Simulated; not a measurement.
This log comes from an electronic-structure code, run on ZrO2 (started from an entry of an open crystallographic database). The cell was relaxed beforehand with r2SCAN.

The cell:
```
CELL_PARAMETERS angstrom
0.00000 2.54471 2.54471
2.54471 0.00000 2.54471
2.54471 2.54471 0.00000
ATOMIC_POSITIONS crystal
Zr 0.00000 0.00000 0.00000
O 0.25000 0.25000 0.25000
O 0.75000 0.75000 0.75000
```

The log, with set-up remarks and timings taken out:
```
Functional definition: PBE
Crystal: 3 atoms, lattice volume = 32.957 Å³
Basis set: ecut = 420 eV, 645 PW (Γ)
Bands: 16, of which v1, the nominal top of the filled ones, is band 12 counted from 1 (11 counted from 0)
Symmetry: 48 space group operations
Space group: Fm-3m (ITA 225)
k-points: 8 of 64
preconditioner: auto → none  [insulator: Δε(μ)=3.393 eV  ℏωp=30.3 eV]
Free energy (F): -5323.813509 eV
Fermi energy:    12.157908 eV
--- G₀W₀: contour deformation, 6 samples at zero and on the imaginary axis and 1 off it, 64 q-points, 227 empty bands' worth ---
    ik  band        ε_KS         Σx   Σc(E_QP)       V_xc       Z   E_QP_lin       E_QP  E_QP is
     0    11     11.6249   -26.1603     4.3726   -21.0435  0.7535    10.8736    10.8807  root
     0    12     11.6249   -26.1603     4.3726   -21.0435  0.7535    10.8736    10.8807  root
     0    13     15.5186   -10.3887    -5.6808   -16.8849  0.7987    16.3416    16.3341  root
     0    14     15.5186   -10.3887    -5.6808   -16.8849  0.7987    16.3416    16.3341  root
     1    11     10.8587   -25.0357     4.2082   -20.0551  0.7522    10.0779    10.0864  root
     1    12     10.8587   -25.0357     4.2082   -20.0551  0.7522    10.0779    10.0864  root
     1    13     16.2119   -11.7289    -5.5750   -18.1593  0.7861    17.0763    17.0672  root
     1    14     16.2119   -11.7289    -5.5750   -18.1593  0.7861    17.0763    17.0672  root
     2    11     10.5172   -25.9394     4.6417   -20.4773  0.7449     9.6860     9.6967  root
     2    12     10.5172   -25.9394     4.6417   -20.4773  0.7449     9.6860     9.6967  root
     2    13     16.1554   -10.8718    -5.8625   -17.6125  0.7907    17.0433    17.0335  root
     2    14     16.1554   -10.8718    -5.8625   -17.6125  0.7907    17.0433    17.0335  root
     3    11     11.5840   -26.4392     4.3888   -21.3270  0.7525    10.8538    10.8606  root
     3    12     11.5840   -26.4392     4.3888   -21.3270  0.7525    10.8538    10.8606  root
     3    13     16.1376   -10.5196    -6.0115   -17.4101  0.7898    17.0268    17.0166  root
     3    14     16.3501   -11.9933    -5.4287   -18.2539  0.7841    17.1905    17.1819  root
     4    11     10.9485   -25.7634     4.3902   -20.6173  0.7496    10.1845    10.1926  root
     4    12     11.0071   -25.6728     4.3057   -20.6299  0.7509    10.2623    10.2699  root
     4    13     16.3271   -11.8121    -5.3087   -17.9199  0.7865    17.1338    17.1262  root
     4    14     16.5724   -10.9603    -6.1101   -17.9844  0.7827    17.4984    17.4865  root
     5    11     10.1694   -25.4517     4.5693   -20.0766  0.7428     9.3525     9.3637  root
     5    12     11.5557   -26.4320     4.3399   -21.3836  0.7527    10.8408    10.8472  root
     5    13     15.9660   -10.8151    -5.5645   -17.1919  0.7955    16.7859    16.7783  root
     5    14     16.8482   -12.2407    -5.7428   -18.8816  0.7748    17.7579    17.7463  root
     6    11     10.6476   -25.4313     4.2641   -20.4582  0.7476     9.9312     9.9387  root
     6    12     12.1579   -26.6727     4.2933   -21.7093  0.7553    11.4827    11.4879  root
     6    13     15.9606   -11.1837    -5.1570   -17.0654  0.7926    16.6911    16.6853  root
     6    14     16.8948   -10.8029    -6.4696   -18.2286  0.7755    17.8655    17.8508  root
     7    11     10.7801   -25.4464     4.1976   -20.5537  0.7492    10.0782    10.0851  root
     7    12     11.9563   -26.5178     4.3349   -21.4915  0.7543    11.2592    11.2650  root
     7    13     16.6040   -12.2125    -5.2885   -18.3116  0.7803    17.4228    17.4145  root
     7    14     16.7418   -10.9403    -6.1959   -18.0526  0.7790    17.6708    17.6583  root
```

The points are ik 0 = (0, 0, 0) (Γ), ik 1 = (0, 0, 1/4), ik 2 = (0, 0, -1/2), ik 3 = (0, 1/4, 1/4), ik 4 = (0, 1/4, -1/2), ik 5 = (0, 1/4, -1/4), ik 6 = (0, -1/2, -1/2), ik 7 = (1/4, -1/2, -1/4); band 12 is the last filled one.

Problem. What input produced it? Give the YAML.

Solution.
```yaml
crystal:
  # lattice and atoms as above
kpoints:
  mp_grid: { grid: [4, 4, 4] }
hamiltonian:
  xc: pbe
scf:
  occupations: { method: fixed }
gw:
  n_empty_bands: 227
  ecut_chi: 210
  qp_bands: [v2, c2]
  qp_kpoints: band_edges
  screening: { model: contour_deformation }
```
The quasiparticle table needs the gw block. Not every key shows in the log; this is the file that was used.

Run as `dft run input.yaml --threads 2 --pin off --max-ram 3686MiB --backend cpu --events-out ev --progress --plain --runs-dir out`. Wall time 20 s on 2 threads of Arm Neoverse V2 (shared host), load about 0.3 per core; peak host memory 0.37 GiB.

The values are computed, spin-unpolarised, and not measurements.
